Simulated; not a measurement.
Here is a calculation.

Contents of input.yaml:

```yaml
crystal:
  lattice:
    - [3.4333277683, 0.0, 0.0]
    - [-1.7166638842, 2.9733490669, 0.0]
    - [0.0, 0.0, 6.39995]
  atoms:
    - { symbol: Ta, position: [0.0, 0.0, 0.010597] }
    - { symbol: Se, position: [0.6666666667, 0.3333333333, 0.743908] }
    - { symbol: S, position: [0.3333333333, 0.6666666667, 0.245495] }
hamiltonian:
  xc: pbesol
  pseudopotentials: { kind: paw }
  dispersion: d4
kpoints:
  mp_grid: { grid: [9, 9, 4] }
scf:
  occupations: { method: fermi_dirac, width: 0.05 }
output:
  forces: true
  stress: true
  eigenvalues: true
relax:
  f_tol: 0.01
  max_steps: 40
  cell: { stress_tol: 0.05 }
```

Potentials or basis: built-in PAW.

The run is started by

```bash
$ dft run input.yaml --threads 2 --pin off --max-ram 5632MiB --backend cpu --events-out ev --progress --plain --runs-dir out
```

(1) Estimate the relaxed cell.

(2) What does it give for the relaxed volume?

(3) Estimate the band gap on the k mesh.

(4) What does it give for the space group after relaxing (to 0.05 Å)?

## Answers

(1) a = 3.349 Å, b = 3.349 Å, c = 5.921 Å, α = 90.00°, β = 90.00°, γ = 120.00°.

(2) 19.17 Å³/atom.

(3) none (metal or under the smearing width).

(4) P3m1 (No. 156).

Caveat: the PAW data sets come from PBE, with cores solved anew for the run's functional, which leaves a small shift of forces and pressure.

Time and hardware: the PBEsol+D4 cell relaxation behind this (3 atoms in its input) took 52 s on 2 threads of Intel Xeon at 2.5 GHz (Skylake/Cascade Lake), with a peak memory of 0.45 GiB. The host was shared, and the program was a development build.
